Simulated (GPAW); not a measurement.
# SiC (Moissanite 3C) (F-43m) in GPAW: a series of runs

One crystal, SiC (Moissanite 3C), is run at these levels: PBEsol+D3(BJ), LDA; tasks: relaxation of cell and atoms, single point.

All numbers are computed with GPAW 26.7.0; they aren't measurements. Logs are shortened: lines on timing, memory, paths and dates and some standing lists are left out, and cuts for length are marked. The log counts tension as positive stress, the text compression.

**What was measured.**

“Insight into the structural, elastic and electronic properties of a new orthorhombic 6O-SiC polytype”, 2020, pmc:7200658 quotes, for a bulk crystal of SiC: band gap 2.4 eV (indirect).

The runs below are set against these values where they give the same quantity.

## (1) The structure

It takes space group F-43m (No. 216, cubic). Conventional cell: a = 4.358 Å, b = 4.358 Å, c = 4.358 Å, α = 90.00°, β = 90.00°, γ = 90.00°. Si (site symmetry -43m) has 4 C at 1.89 Å as nearest neighbours. C (site symmetry -43m) is surrounded by 4 Si at 1.89 Å.

## (2) Relaxation of cell and atoms, PBEsol+D3(BJ) (volume scaled by 0.96)

run.py reads:

```python
from ase.calculators.mixing import SumCalculator
from ase.filters import FrechetCellFilter
from ase.io import read, write
from ase.optimize import BFGS
from dftd3.ase import DFTD3
from gpaw import GPAW, PW, setup_paths

setup_paths.insert(0, '.')

atoms = read('SiC.xyz')

calc = GPAW(mode=PW(800),
            xc='PBEsol',
            kpts={'size': (10, 10, 10), 'gamma': True},
            occupations={'name': 'improved-tetrahedron-method'},
            nbands=11,
            convergence={'density': 1e-05, 'forces': 0.0001},
            maxiter=150,
            txt='gpaw.txt')
atoms.calc = SumCalculator([calc, DFTD3(method='pbesol', damping='d3bj')])
opt = BFGS(FrechetCellFilter(atoms), trajectory='relax.traj', logfile='-')
done = opt.run(fmax=0.02, steps=100)
calc.write('gs.gpw')
write('result.traj', atoms)
print('Converged:', done)
print('Cell:', atoms.cell.cellpar().round(4))
print('Volume:', round(atoms.get_volume(), 4))
print(atoms.get_scaled_positions().round(5))
```

SiC.xyz reads:

```xyz
2
Lattice="3.0399233900 0.0000000000 0.0000000000 1.5199616950 2.6326508813 0.0000000000 1.5199616950 0.8775502938 2.4820870542" Properties=species:S:1:pos:R:3 pbc="T T T"
Si     0.0000000000      0.0000000000      0.0000000000
C      4.5598850850      2.6326508813      1.8615652906
```

Potentials or basis: PAW data sets generated in the run's folder for this functional, pw.

Launch:

```
gpaw-setup -f PBEsol C Si
OMP_NUM_THREADS=1 python run.py
```

gpaw.txt:

```text
__  _  _
 | _ |_)|_||  |
 |__||  | ||/\| - 26.7.0

Input parameters:
  mode=PW(ecut=800.0),
  convergence={'density': 1e-05, 'forces': 0.0001},
  kpts=MonkhorstPack(size=(10, 10, 10), gamma=True),
  maxiter=150,
  nbands=11,
  occupations=Occupations(name='improved-tetrahedron-method'),
  xc=XC(name='PBEsol')

Diagonalizing LCAO Hamiltonian
Converting LCAO to pw mode

                    C

       Si

Atoms  # Å, Bohr magnetons
|   | symbol |        x |        y |        z |    initial magnetic moments |
|---|--------|----------|----------|----------|-----------------------------|
| 0 |     Si | 0.000000 | 0.000000 | 0.000000 | ( 0.0000,  0.0000,  0.0000) |
| 1 |      C | 4.559885 | 2.632651 | 1.861565 | ( 0.0000,  0.0000,  0.0000) |

Unit cell  # Å
| periodic |        x |        y |        z |  lengths |    angles |
|----------|----------|----------|----------|----------|-----------|
|      yes | 3.039923 | 0.000000 | 0.000000 | 3.039923 | 60.000000 |
|      yes | 1.519962 | 2.632651 | 0.000000 | 3.039923 | 60.000000 |
|      yes | 1.519962 | 0.877550 | 2.482087 | 3.039923 | 60.000000 |

Number of symmetries: 24
Symmetry operations  # r_c * U_cc + t_c -> r_c
|    | kind |            matrix            |
[... 496 lines left out ...]
|  5 |  σ   |  1,-1, 0,  0,-1, 0,  0,-1, 1 |
|  6 |  σ   |  0, 1, 0,  1, 0, 0,  0, 0, 1 |
|  7 |  C3  |  0, 1, 0,  0, 0, 1,  1, 0, 0 |
|  8 |  C2  |  0, 1,-1,  1, 0,-1,  0, 0,-1 |
[... 118 lines left out ...]
density mixing:
  MSR1-Mixer
  Pratt-step length: 0.05
  Maximum mixing coefficient: 0.75
  Old densities: 10
  SVD Regularization: 0.005
  Good broyden scale: 1.0
  Trust region scale: 1.0
  Backstep threshold: 4.0
  History deletion threshold: 6.0
  Fourier metric: weight=20.0, sigma=0.015

occupation numbers:
  TetrahedronMethod(rcell=[[0.32592249101251397, -0.18817143792095622, -0.13305729977799208], [-4.7863483981243546e-20, 0.37634287584182496, -0.13305729978544942], [-8.475593402675318e-19, 8.752607788149269e-14, 0.39917189934143354]], size=[10, 10, 10], bz2ibzmap=[28, 27, 26, 25, 24, 42, 23, 22, 21, 40, 27, 20, 19, 18, 25, 37, 35, 17, 16, 39, 26, 19, 15, 19, 26, 38, 14, 29, 14, 38, 25, 18, 19, 20, 27, 39, 16, 17, 35, 37, 24, 25, 26, 27, 28, 40, 21, 22, 23, 42, 42, 37, 38, 39, 40, 45, 33, 34, 35, 36, 23, 35, 14, 16, 21, 33, 21, 16, 14, 35, 22, 17, 29, 17, 22, 34, 16, 13, 16, 34, 21, 16, 14, 35, 23, 35, 14, 16, 21, 33, 40, 39, 38, 37, 42, 36, 35, 34, 33, 45, 27, 20, 19, 18, 25, 37, 35, 17, 16, 39, 20, 12, 11, 10, 9, 25, 43, 22, 13, 32, 19, 11, 8, 7, 10, 18, 38, 34, 16, 31, 18, 10, 7, 8, 11, 19, 31, 16, 34, 38, 25, 9, 10, 11, 12, 20, 32, 13, 22, 43, 37, 25, 18, 19, 20, 27, 39, 16, 17, 35, 35, 43, 38, 31, 32, 39, 44, 34, 29, 30, 17, 22, 34, 16, 13, 16, 34, 22, 17, 29, 16, 13, 16, 34, 22, 17, 29, 17, 22, 34, 39, 32, 31, 38, 43, 35, 30, 29, 34, 44, 26, 19, 15, 19, 26, 38, 14, 29, 14, 38, 19, 11, 8, 7, 10, 18, 38, 34, 16, 31, 15, 8, 6, 5, 4, 10, 26, 44, 21, 32, 19, 7, 5, 3, 5, 7, 19, 39, 33, 39, 26, 10, 4, 5, 6, 8, 15, 32, 21, 44, 38, 18, 10, 7, 8, 11, 19, 31, 16, 34, 14, 38, 26, 19, 15, 19, 26, 38, 14, 29, 29, 34, 44, 39, 32, 31, 38, 43, 35, 30, 14, 16, 21, 33, 21, 16, 14, 35, 23, 35, 38, 31, 32, 39, 44, 34, 29, 30, 35, 43, 25, 18, 19, 20, 27, 39, 16, 17, 35, 37, 18, 10, 7, 8, 11, 19, 31, 16, 34, 38, 19, 7, 5, 3, 5, 7, 19, 39, 33, 39, 20, 8, 3, 2, 1, 5, 11, 27, 45, 40, 27, 11, 5, 1, 2, 3, 8, 20, 40, 45, 39, 19, 7, 5, 3, 5, 7, 19, 39, 33, 16, 31, 19, 11, 8, 7, 10, 18, 38, 34, 17, 16, 39, 27, 20, 19, 18, 25, 37, 35, 35, 34, 33, 45, 40, 39, 38, 37, 42, 36, 37, 38, 39, 40, 45, 33, 34, 35, 36, 42, 24, 25, 26, 27, 28, 40, 21, 22, 23, 42, 25, 9, 10, 11, 12, 20, 32, 13, 22, 43, 26, 10, 4, 5, 6, 8, 15, 32, 21, 44, 27, 11, 5, 1, 2, 3, 8, 20, 40, 45, 28, 12, 6, 2, 0, 2, 6, 12, 28, 46, 40, 20, 8, 3, 2, 1, 5, 11, 27, 45, 21, 32, 15, 8, 6, 5, 4, 10, 26, 44, 22, 13, 32, 20, 12, 11, 10, 9, 25, 43, 23, 22, 21, 40, 28, 27, 26, 25, 24, 42, 42, 43, 44, 45, 46, 45, 44, 43, 42, 41, 42, 37, 38, 39, 40, 45, 33, 34, 35, 36, 37, 25, 18, 19, 20, 27, 39, 16, 17, 35, 38, 18, 10, 7, 8, 11, 19, 31, 16, 34, 39, 19, 7, 5, 3, 5, 7, 19, 39, 33, 40, 20, 8, 3, 2, 1, 5, 11, 27, 45, 45, 27, 11, 5, 1, 2, 3, 8, 20, 40, 33, 39, 19, 7, 5, 3, 5, 7, 19, 39, 34, 16, 31, 19, 11, 8, 7, 10, 18, 38, 35, 17, 16, 39, 27, 20, 19, 18, 25, 37, 36, 35, 34, 33, 45, 40, 39, 38, 37, 42, 23, 35, 14, 16, 21, 33, 21, 16, 14, 35, 35, 43, 38, 31, 32, 39, 44, 34, 29, 30, 14, 38, 26, 19, 15, 19, 26, 38, 14, 29, 16, 31, 19, 11, 8, 7, 10, 18, 38, 34, 21, 32, 15, 8, 6, 5, 4, 10, 26, 44, 33, 39, 19, 7, 5, 3, 5, 7, 19, 39, 21, 44, 26, 10, 4, 5, 6, 8, 15, 32, 16, 34, 38, 18, 10, 7, 8, 11, 19, 31, 14, 29, 14, 38, 26, 19, 15, 19, 26, 38, 35, 30, 29, 34, 44, 39, 32, 31, 38, 43, 22, 17, 29, 17, 22, 34, 16, 13, 16, 34, 17, 22, 34, 16, 13, 16, 34, 22, 17, 29, 29, 34, 44, 39, 32, 31, 38, 43, 35, 30, 17, 16, 39, 27, 20, 19, 18, 25, 37, 35, 22, 13, 32, 20, 12, 11, 10, 9, 25, 43, 34, 16, 31, 19, 11, 8, 7, 10, 18, 38, 16, 34, 38, 18, 10, 7, 8, 11, 19, 31, 13, 22, 43, 25, 9, 10, 11, 12, 20, 32, 16, 17, 35, 37, 25, 18, 19, 20, 27, 39, 34, 29, 30, 35, 43, 38, 31, 32, 39, 44, 21, 16, 14, 35, 23, 35, 14, 16, 21, 33, 16, 13, 16, 34, 22, 17, 29, 17, 22, 34, 14, 16, 21, 33, 21, 16, 14, 35, 23, 35, 35, 34, 33, 45, 40, 39, 38, 37, 42, 36, 23, 22, 21, 40, 28, 27, 26, 25, 24, 42, 35, 17, 16, 39, 27, 20, 19, 18, 25, 37, 14, 29, 14, 38, 26, 19, 15, 19, 26, 38, 16, 17, 35, 37, 25, 18, 19, 20, 27, 39, 21, 22, 23, 42, 24, 25, 26, 27, 28, 40, 33, 34, 35, 36, 42, 37, 38, 39, 40, 45, 40, 39, 38, 37, 42, 36, 35, 34, 33, 45, 39, 32, 31, 38, 43, 35, 30, 29, 34, 44, 38, 31, 32, 39, 44, 34, 29, 30, 35, 43, 37, 38, 39, 40, 45, 33, 34, 35, 36, 42, 42, 43, 44, 45, 46, 45, 44, 43, 42, 41, 36, 35, 34, 33, 45, 40, 39, 38, 37, 42, 35, 30, 29, 34, 44, 39, 32, 31, 38, 43, 34, 29, 30, 35, 43, 38, 31, 32, 39, 44, 33, 34, 35, 36, 42, 37, 38, 39, 40, 45, 45, 44, 43, 42, 41, 42, 43, 44, 45, 46], parallel_layout=<1x1x1>)

poisson solver:
  ecut: 6400.0  # eV

xc functional:
  name: PBEsol with 2 nearest neighbor stencil
[... 9 lines left out ...]
SCF iterations
|iter     | |      energy | eigst |  dens |force |
|---------|-|-------------|-------|-------|------|
|iter:   1| |  -15.860557 | -1.57 |       |      |
|iter:   2| |  -15.860193 | -5.23 | -2.05 |      |
|iter:   3| |  -15.858540c| -3.52 | -2.09 |      |
|iter:   4| |  -15.858485c| -5.21 | -2.72 |      |
|iter:   5| |  -15.858482c| -5.89 | -3.18 |      |
|iter:   6| |  -15.858482c| -7.14 | -3.90 |      |
|iter:   7| |  -15.858482c| -8.43c| -4.94 |      |
|iter:   8| |  -15.858482c| -9.16c| -5.52c|      |
|iter:   9| |  -15.858482c|-10.32c| -6.58c|-15.81c|

Converged in 9 steps
Energy contributions relative to reference atoms: (reference = -8894.658675)

Energy contributions:
  Kinetic:          17.885909
  Coulomb:         -15.067857
  Zero:             -0.015143
  External:          0.000000
  Xc:              -18.661391
  Entropy:           0.000000
  Spinorbit:         0.000000
  ----------------------------
  Free energy:     -15.858482
  Extrapolated:    -15.858482
[... 26 lines left out ...]
Stress tensor  # eV/Ang^3
|         x |         y |         z |
|-----------|-----------|-----------|
| -0.025027 |  0.000000 |  0.000000 |
| -0.000000 | -0.025027 |  0.000000 |
|  0.000000 |  0.000000 | -0.025027 |

Forces  # eV/Ang
|        x |        y |        z |
|----------|----------|----------|
| -0.00000 | -0.00000 |  0.00000 |  # Si   0
|  0.00000 |  0.00000 | -0.00000 |  # C    1

# Writing to gs.gpw (mode='')
```

stdout:

```text
Step          Energy          fmax
BFGS:    0      -16.335320        0.424607
BFGS:    1      -16.342027        0.285587
BFGS:    2      -16.348050        0.007264
Converged: True
Cell: [ 3.0682  3.0682  3.0682 60.     60.     60.    ]
Volume: 20.4241
[[1.   0.   0.  ]
 [0.75 0.75 0.75]]
```

Run time: 27 s. Hardware: 1 thread of Arm Neoverse V1, shared host; peak memory 0.18 GiB.

Results:

| Quantity | Value |
| --- | --- |
| Free energy | -16.3480 eV |
| Relaxed volume | 10.21 Å³/atom |
| Relaxed cell | a = 3.068 Å, b = 3.068 Å, c = 3.068 Å, α = 60.00°, β = 60.00°, γ = 60.00° |
| Space group after relaxing (to 0.05 Å) | F-43m (No. 216) |
| Energy gained by relaxing | 6.4 meV/atom |
| Ionic steps | 3 |
| Pressure after relaxing | 0.1 GPa |
| Band gap on the k mesh | 1.23 eV, indirect (least direct gap 4.46 eV) |
| Dispersion energy per atom | -0.245 eV |

Step by step:
| step | energy change (eV) | largest force (eV/Å) | pressure (GPa) | volume (Å³) |
| --- | --- | --- | --- | --- |
| 1 | 0.0000 | 0.0000 | 6.85 | 19.86 |
| 2 | -0.0067 | 0.0000 | 4.57 | 20.05 |
| 3 | -0.0127 | 0.0000 | 0.11 | 20.42 |

Final structure:
```
CELL_PARAMETERS angstrom
3.06821 0.00000 0.00000
1.53411 2.65715 0.00000
1.53411 0.88572 2.50519
ATOMIC_POSITIONS crystal
Si 0.00000 0.00000 0.00000
C 0.75000 0.75000 0.75000
```

Caveat: the real-space grid changes only in steps as the cell moves. Zero-point motion and thermal expansion aren't in these numbers.

## (3) Single point, LDA

run.py reads:

```python
import spglib
from ase import Atoms
from ase.dft.bandgap import bandgap
from ase.io import read, write
from ase.units import GPa
from gpaw import GPAW, PW

atoms = read('SiC.cif')
cell, positions, numbers = spglib.find_primitive(
    (atoms.cell[:], atoms.get_scaled_positions(), atoms.numbers), symprec=1e-4)
atoms = Atoms(numbers, cell=cell, scaled_positions=positions, pbc=True)

calc = GPAW(mode=PW(650),
            xc='LDA',
            kpts={'size': (8, 8, 8), 'gamma': True},
            occupations={'name': 'fermi-dirac', 'width': 0.05},
            nbands=11,
            convergence={'density': 1e-05, 'energy': 1e-05},
            maxiter=80,
            txt='gpaw.txt')
atoms.calc = calc
energy = atoms.get_potential_energy()
forces = atoms.get_forces()
stress = atoms.get_stress()
calc.write('gs.gpw')
write('result.traj', atoms)
print(f'Energy: {energy:.6f} eV')
print('Forces (eV/A):')
print(forces.round(4))
print('Stress (GPa):', (stress / GPa).round(3))
print('Fermi level:', round(calc.get_fermi_level(), 4), 'eV')
print(f'Gap: {bandgap(calc)[0]:.4f} eV, direct: {bandgap(calc, direct=True)[0]:.4f} eV')
```

SiC.cif reads:

```cif
data_SiC
_cell_length_a 4.35800000
_cell_length_b 4.35800000
_cell_length_c 4.35800000
_cell_angle_alpha 90.00000000
_cell_angle_beta 90.00000000
_cell_angle_gamma 90.00000000
_space_group_name_H-M_alt 'F-43m'
_space_group_name_Hall 'F -4 2 3'
_space_group_IT_number 216
loop_
_space_group_symop_operation_xyz
'x,y,z'
'y,-x,-z'
'-x,-y,z'
'-y,x,-z'
'x,-y,-z'
'y,x,z'
'-x,y,-z'
'-y,-x,z'
'z,x,y'
'-z,y,-x'
'z,-x,-y'
'-z,-y,x'
'-z,x,-y'
'z,y,x'
'-z,-x,y'
'z,-y,-x'
'y,z,x'
'-x,-z,y'
'-y,z,-x'
'x,-z,-y'
'-y,-z,x'
'x,z,y'
'y,-z,-x'
'-x,z,-y'
'x,y+1/2,z+1/2'
'y,-x+1/2,-z+1/2'
'-x,-y+1/2,z+1/2'
'-y,x+1/2,-z+1/2'
'x,-y+1/2,-z+1/2'
'y,x+1/2,z+1/2'
'-x,y+1/2,-z+1/2'
'-y,-x+1/2,z+1/2'
'z,x+1/2,y+1/2'
'-z,y+1/2,-x+1/2'
'z,-x+1/2,-y+1/2'
'-z,-y+1/2,x+1/2'
'-z,x+1/2,-y+1/2'
'z,y+1/2,x+1/2'
'-z,-x+1/2,y+1/2'
'z,-y+1/2,-x+1/2'
'y,z+1/2,x+1/2'
'-x,-z+1/2,y+1/2'
'-y,z+1/2,-x+1/2'
'x,-z+1/2,-y+1/2'
'-y,-z+1/2,x+1/2'
'x,z+1/2,y+1/2'
'y,-z+1/2,-x+1/2'
'-x,z+1/2,-y+1/2'
'x+1/2,y,z+1/2'
'y+1/2,-x,-z+1/2'
'-x+1/2,-y,z+1/2'
'-y+1/2,x,-z+1/2'
'x+1/2,-y,-z+1/2'
'y+1/2,x,z+1/2'
'-x+1/2,y,-z+1/2'
'-y+1/2,-x,z+1/2'
'z+1/2,x,y+1/2'
'-z+1/2,y,-x+1/2'
'z+1/2,-x,-y+1/2'
'-z+1/2,-y,x+1/2'
'-z+1/2,x,-y+1/2'
'z+1/2,y,x+1/2'
'-z+1/2,-x,y+1/2'
'z+1/2,-y,-x+1/2'
'y+1/2,z,x+1/2'
'-x+1/2,-z,y+1/2'
'-y+1/2,z,-x+1/2'
'x+1/2,-z,-y+1/2'
'-y+1/2,-z,x+1/2'
'x+1/2,z,y+1/2'
'y+1/2,-z,-x+1/2'
'-x+1/2,z,-y+1/2'
'x+1/2,y+1/2,z'
'y+1/2,-x+1/2,-z'
'-x+1/2,-y+1/2,z'
'-y+1/2,x+1/2,-z'
'x+1/2,-y+1/2,-z'
'y+1/2,x+1/2,z'
'-x+1/2,y+1/2,-z'
'-y+1/2,-x+1/2,z'
'z+1/2,x+1/2,y'
'-z+1/2,y+1/2,-x'
'z+1/2,-x+1/2,-y'
'-z+1/2,-y+1/2,x'
'-z+1/2,x+1/2,-y'
'z+1/2,y+1/2,x'
'-z+1/2,-x+1/2,y'
'z+1/2,-y+1/2,-x'
'y+1/2,z+1/2,x'
'-x+1/2,-z+1/2,y'
'-y+1/2,z+1/2,-x'
'x+1/2,-z+1/2,-y'
'-y+1/2,-z+1/2,x'
'x+1/2,z+1/2,y'
'y+1/2,-z+1/2,-x'
'-x+1/2,z+1/2,-y'
loop_
_atom_site_label
_atom_site_type_symbol
_atom_site_symmetry_multiplicity
_atom_site_Wyckoff_symbol
_atom_site_fract_x
_atom_site_fract_y
_atom_site_fract_z
_atom_site_occupancy
Si1 Si 4 a 0.0000000000 0.0000000000 0.0000000000 1
C1 C 4 c 0.2500000000 0.2500000000 0.2500000000 1
```

Potentials or basis: the program's PAW data sets (release 1.2.1) made for this functional, pw.

Launch:

```
OMP_NUM_THREADS=1 python run.py
```

Wall time 2.6 s (1 thread of AMD EPYC 9R45 (Zen 5), shared host); peak memory 0.14 GiB.

The run converged. Its results:

| Property | Result |
| --- | --- |
| Free energy | -16.5909 eV |
| Pressure | -3.2 GPa |
| Band gap on the k mesh | 1.31 eV, indirect (least direct gap 4.51 eV) |

Levels at points of the mesh, in eV from the valence-band top:
| k point | band 1 | band 2 | band 3 | band 4 | band 5 | band 6 | band 7 |
| --- | --- | --- | --- | --- | --- | --- | --- |
| (0.00, 0.00, 0.00) | -15.33 | 0.00 | 0.00 | 0.00 | 6.34 | 7.20 | 7.20 |
| (0.50, 0.50, 0.00) | -10.23 | -7.82 | -3.20 | -3.20 | 1.31 | 4.19 | 13.85 |
| (0.50, 0.50, 0.50) | -11.71 | -8.56 | -1.05 | -1.05 | 5.39 | 7.14 | 7.14 |

Caveat: the cutoff is short for stress and forces, so pressures can be off by a GPa or more.

## (4) How close it comes

Step 3. Measured gap of SiC: 2.4 eV (indirect; quoted in “Insight into the structural, elastic and electronic properties of a new orthorhombic 6O-SiC polytype”, 2020, pmc:7200658). This calculation gives 1.31 eV (-1.09 eV). The value is that of LDA on a finite k mesh, which can miss the band edges, without temperature or zero-point motion. Semilocal functionals fall short of measured gaps as a rule.
